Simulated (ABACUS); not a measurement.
## VO2: equation of state with SOGGA

VO2:

```
V O
1.0
     2.51207   -1.53360    0.00000
     2.51207    1.53360    0.00000
    -1.55291    0.00000    4.80323
V O
1 2
Cartesian
  0.0000 0.0000 0.0000
  0.0740 0.0000 3.8374
  3.3972 0.0000 0.9658
```

The cell comes from a database or a generator and needn't be the stable form of this composition.

| Property | Result |
| --- | --- |
| Program | ABACUS 3.10.1 |
| Task | equation of state |
| Functional | SOGGA |
| Potentials or basis | PseudoDojo NC SR 0.4.1 PBE standard |
| Cutoff | 1143 eV |
| Density cutoff | 4572 eV |
| Basis | plane waves |
| k mesh | 8 × 8 × 5 |
| Occupations | fermi-dirac, width 0.05 eV |
| Spin | collinear spin, ferromagnetic start |
| Starting moments | [2.0, 0.0, 0.0] μB |
| Radial cutoff of the potentials (pseudo_rcut) | 10 bohr |
| SCF threshold on the density | 1e-08 |
| Max SCF steps | 100 |
| Eigensolver | dav |
| Mixing | broyden |
| Mixing share | 0.4 |
| Symmetry key | 1 |

* Equilibrium volume: 11.58 Å³/atom (rough: see the caveat)
* Bulk modulus at fixed shape and positions: 301 GPa (rough)

Energy against volume, from the lowest point:
```tsv
volume (Å³/atom)	energy (meV/atom)
11.596	0.00
12.090	18.70
12.583	63.17
13.077	123.55
```

All runs of the series together: 3.5 min on 4 threads of AMD EPYC 9R14 (Zen 4), with other jobs on the host.

Caveat: the fit is doubtful: noisy points or a state that changes with volume; the minimum lies near or beyond the end of the volumes run; the cell was scaled at fixed shape and fractional positions, which overstates the stiffness of a crystal with free parameters, most of all of layers and chains; the potentials were made for another functional, which shifts forces and pressure.
